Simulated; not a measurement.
# MnV: single point with PBE

MnV:

```
Mn V
1.0
     2.90000    0.00000    0.00000
     0.00000    2.90000    0.00000
     0.00000    0.00000    2.90000
Mn V
1 1
Direct
  0.00000 0.00000 0.00000
  0.50000 0.50000 0.50000
```

```json
{"Program": "unnamed code", "Task": "single point", "Functional": "PBE", "Potentials or basis": "built-in PAW", "Cutoff": "420 eV (not typed: the program's choice for these potentials)", "k mesh": "9 × 9 × 9", "Occupations": "fermi-dirac, width 0.05 eV", "Spin": "collinear spin, ferromagnetic start", "Starting moments": "[5.5, 3.5] μB"}
```

| Item | Value |
| --- | --- |
| Pressure | -6.8 GPa |
| Band gap on the k mesh | none (metal or under the smearing width) |
| Net moment | 0.00 μB per cell |
| Absolute moment | 0.00 μB per cell |

Levels at points of the mesh, in eV from the Fermi level:
Spin up:
```tsv
k point	band 10	band 11	band 12	band 13	band 14	band 15	band 16	band 17	band 18	band 19
(0.00, 0.00, 0.00)	-3.97	-3.97	-0.84	-0.84	-0.84	1.19	1.19	2.58	2.58	2.58
```
Spin down:
```tsv
k point	band 10	band 11	band 12	band 13	band 14	band 15	band 16	band 17	band 18	band 19
(0.00, 0.00, 0.00)	-3.97	-3.97	-0.84	-0.84	-0.84	1.19	1.19	2.58	2.58	2.58
```

Wall time 1.2 s on 2 threads of AMD EPYC 9R45 96-Core Processor (Zen 5), on a shared host, peak memory 0.42 GiB.

Caveat: the starting moments collapsed, and a magnetic state may lie lower; the starting moments weren't kept.
